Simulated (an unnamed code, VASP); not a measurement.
One calculation of TlCl, two programs

File INCAR:

```
SYSTEM = TlCl
PREC     = Accurate       ! precision mode
ENCUT    = 520            ! plane-wave cutoff, eV
EDIFF    = 1E-6           ! SCF threshold, eV
ISMEAR   = 0              ! smearing method
SIGMA    = 0.05           ! smearing width, eV
LREAL    = .FALSE.        ! projectors in reciprocal space
LASPH    = .TRUE.         ! aspherical terms in the spheres
NELM     = 100            ! most SCF steps
ALGO     = Normal         ! electronic algorithm
ISIF     = 2              ! what is computed and relaxed
LWAVE    = .FALSE.        ! write WAVECAR
LCHARG   = .FALSE.        ! write CHGCAR
GGA      = PE             ! functional
IVDW     = 12             ! dispersion correction
NBANDS   = 17             ! bands
```

KPOINTS

```
regular mesh
0
G
  8 8 8
  0 0 0
```

POSCAR

```
TlCl
1.0
    3.8340000000      0.0000000000      0.0000000000
    0.0000000000      3.8340000000      0.0000000000
    0.0000000000      0.0000000000      3.8340000000
Tl Cl
1 1
Direct
    0.0000000000      0.0000000000      0.0000000000
    0.4962353269      0.4962353269      0.4962353269
```

Input for the unnamed code:

```yaml
crystal:
  lattice:
    - [3.834, 0.0, 0.0]
    - [0.0, 3.834, 0.0]
    - [0.0, 0.0, 3.834]
  atoms:
    - { symbol: Tl, position: [0.0, 0.0, 0.0] }
    - { symbol: Cl, position: [0.4962353269, 0.4962353269, 0.4962353269] }
basis:
  ecutwfc: 420
kpoints:
  mp_grid: { grid: [8, 8, 8] }
hamiltonian:
  xc: pbe
  dispersion: d3bj
scf:
  occupations: { method: gaussian, width: 0.05 }
output:
  forces: true
  stress: true
  eigenvalues: true
```

Change from the starting cell: all Cl atoms moved +0.025 Å, as atom 2 towards its neighbour atom 1 (Tl) at 3.320 Å.

Alike in both runs: task single point; functional PBE; dispersion D3(BJ); k mesh 8 × 8 × 8; occupations gaussian, width 0.05 eV; no spin polarisation.

|  | VASP | unnamed code |
| --- | --- | --- |
| version | VASP 6.6.1 | unnamed code |
| potentials or method | VASP PAW PBE potentials, release 64 (Tl_d, Cl) | scalar-relativistic, plane waves, PAW |
| plane-wave cutoff (eV) | 520 | 420 |
| valence electrons in the cell | 20 | 20 |

|  | VASP | unnamed code | unnamed code less VASP |
| --- | --- | --- | --- |
| gap on the k mesh at the Fermi level (eV) | 2.08 | 2.08 | -0.007 |
| least direct gap on the mesh (eV) | 2.08 | 2.08 | -0.007 |
| pressure (GPa) | 0.4 | 0.4 | +0.07 |
| rms of the force components (eV/Å) | 0.005 | 0.005 | -0.0001 |

Atom by atom the forces differ by 0.000 eV/Å (rms over components). The unnamed code warned: «dispersion_switch_in_reach».

Caveats: spin-orbit coupling is left out, which as a rule narrows the gap of such compounds by several tenths of an eV. A k mesh can miss the band edges.
